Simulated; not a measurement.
**Debugging a calculation of Zn2SeS**

Intended: Zn2SeS, PBE, plane waves and PAW. The input:

```yaml
crystal:
  lattice:
    - [1.9537496344, 1.1279978773, 6.383653157]
    - [-1.9537496344, 1.1279978773, 6.383653157]
    - [0.0, -2.2559957547, 6.383653157]
  atoms:
    - { symbol: Zn, position: [0.00374386, 0.00374386, 0.00374386] }
    - { symbol: Zn, position: [0.49637739, 0.49637739, 0.49637739] }
    - { symbol: Se, position: [0.62452694, 0.62452694, 0.62452694] }
    - { symbol: S, position: [0.12535081, 0.12535081, 0.12535081] }
basis:
  ecutwfc: 110
kpoints:
  mp_grid: { grid: [9, 9, 9] }
hamiltonian:
  xc: pbe
scf:
  occupations: { method: gaussian, width: 0.02 }
output:
  forces: true
  stress: true
  eigenvalues: true
```

From the log (HF is the Harris–Foulkes energy, dr2 the density residual in eV):

```text
Pseudopotential: Zn, paw, valence charge 12, recommended cutoff 420 eV (normal)
Pseudopotential: Se, paw, valence charge 16, recommended cutoff 420 eV (normal)
Pseudopotential: S, paw, valence charge 6, recommended cutoff 420 eV (normal)
Crystal: 4 atoms, lattice volume = 84.411 Å³
Basis set: ecut = 110 eV, 221 PW (Γ), FFT grids on a1−a3, a2−a3, a3, exchange–correlation on 30×30×48 points (8 copies of the dense FFT grid, shifted against one another)
Bands: 28, of which v1, the nominal top of the filled ones, is band 23 counted from 1 (22 counted from 0)
Symmetry: 6 space group operations
Space group: R3m (ITA 160), of the structure as read, at distance tolerance 4.4e-5 Å
k-points: 85 of 729 (time reversal used)
Initial density: superposition of atomic densities, corrected by the library's trained network
SCF iter   1: HF=-12832.867117 eV  Δρ=6.18e-1  dr2=1.74e2
SCF iter   2: HF=-12725.621897 eV  Δρ=1.69e-1  dr2=1.18e1
SCF iter   3: HF=-12714.899458 eV  Δρ=4.59e-2  dr2=8.36e-1
SCF iter   4: HF=-12714.627349 eV  Δρ=5.38e-3  dr2=1.71e-2
   ...
SCF iter   8: HF=-12714.664188 eV  Δρ=7.53e-5  dr2=3.92e-6
SCF iter   9: HF=-12714.664187 eV  Δρ=3.45e-5  dr2=7.87e-7
SCF iter  10: F=-12714.664187 eV  HF=-12714.664187 eV  Δρ=3.27e-6  dr2=5.45e-9
SCF 1 converged in 10 iterations: F = -12714.664187 eV  dr2 = 5.45e-9
SCF converged after 10 iterations
Free energy (F): -12714.664187 eV
E sigma→0 (E₀):  -12714.664169 eV
Entropy (-TS):   -0.000036 eV (-0.009 meV/atom)
Fermi energy:    5.213008 eV
--- Forces (eV/Å), atoms counted from 1 ---
  atom   1  Zn     0.00000000    -0.00000000     8.46736876
  atom   2  Zn     0.00000000     0.00000000    -6.70978334
  atom   3  Se     0.00000000     0.00000000    -1.36389323
  atom   4  S      0.00000000     0.00000000    -0.38621422
--- Stress (GPa, compression-positive) ---
        4.327360       0.000000       0.000000
        0.000000       4.327360      -0.000000
       -0.000000      -0.000000      12.756269
  P = ⅓ Tr σ = 7.1370 GPa (71.370 kbar)
```

Problem. What is the cause?
A. A smearing wider than the gap allows
B. A cutoff far under the potentials' need
C. An SCF threshold too tight for the iterations allowed
D. A key that the program doesn't know
E. A smearing that washes the moments out

Solution. B. The plane waves can't represent the pseudo-wavefunctions. The cure is the recommended cutoff.

Fix:

```diff
 basis:
-  ecutwfc: 110
+  ecutwfc: 420
```

Result of the mended run: a pressure of 2.27 GPa, a gap on the mesh of 1.49 eV. The faulty run's energy lay 74.38 eV per atom higher.

Cost: of two timed runs behind this (PBE single point; inputs of 4 atoms), the shorter took 3.1 s of wall time and the longer 13 s, on 2 threads (processor not recorded). The program was a development build.
